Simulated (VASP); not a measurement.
NbB2: relaxation of cell and atoms with PBEsol

NbB2:

```
CELL_PARAMETERS angstrom
3.08600 0.00000 0.00000
-1.54300 2.67255 0.00000
0.00000 0.00000 3.30600
ATOMIC_POSITIONS crystal
Nb 0.00000 0.00000 0.00000
B 0.33333 0.66667 0.50000
B 0.66667 0.33333 0.50000
```

```json
{"Program": "VASP 6.6.1", "Task": "relaxation of cell and atoms", "Functional": "PBEsol", "Potentials or basis": "VASP PAW PBE potentials, release 64 (Nb_sv, B)", "Cutoff": "520 eV", "k mesh": "15 × 15 × 12", "Occupations": "gaussian, width 0.1 eV", "Spin": "no spin polarisation", "Further INCAR settings": "ALGO = Fast; EDIFF = 1e-07; IBRION = 2; EDIFFG = -0.15; NSW = 80; ISIF = 3"}
```

* Pressure after relaxing: 0.3 GPa
* Band gap on the k mesh: none (metal or under the smearing width)

Stress tensor (GPa, compression positive):
```
 1.13  0.00  0.00
 0.00  1.13  0.00
 0.00  0.00 -1.42
```

Final structure:
```xyz
3
Lattice="3.0860 0.0000 0.0000 -1.5430 2.6726 0.0000 0.0000 0.0000 3.3060" Properties=species:S:1:pos:R:3 pbc="T T T"
Nb    0.0000    0.0000    0.0000
B     0.0000    1.7817    1.6530
B     1.5430    0.8909    1.6530
```

Levels at points of the mesh, in eV from the Fermi level:
| k point | band 6 | band 7 | band 8 | band 9 | band 10 | band 11 | band 12 | band 13 |
| --- | --- | --- | --- | --- | --- | --- | --- | --- |
| (0.00, 0.00, 0.00) | -4.38 | -4.36 | -4.36 | -3.19 | 1.28 | 1.28 | 4.26 | 4.31 |
| (0.00, 0.00, 0.50) | -8.69 | -1.98 | -1.98 | -1.79 | -1.79 | -1.20 | -1.20 | 0.63 |

Run time: 32 s on 4 MPI ranks on Intel(R) Xeon(R) Platinum 8488C (Sapphire Rapids), with other jobs on the host, peak memory 0.18 GiB a rank.

Caveat: the relaxation stopped at its first step, so nothing moved; the PAW data sets were made with another functional, which shifts forces and pressure a little.
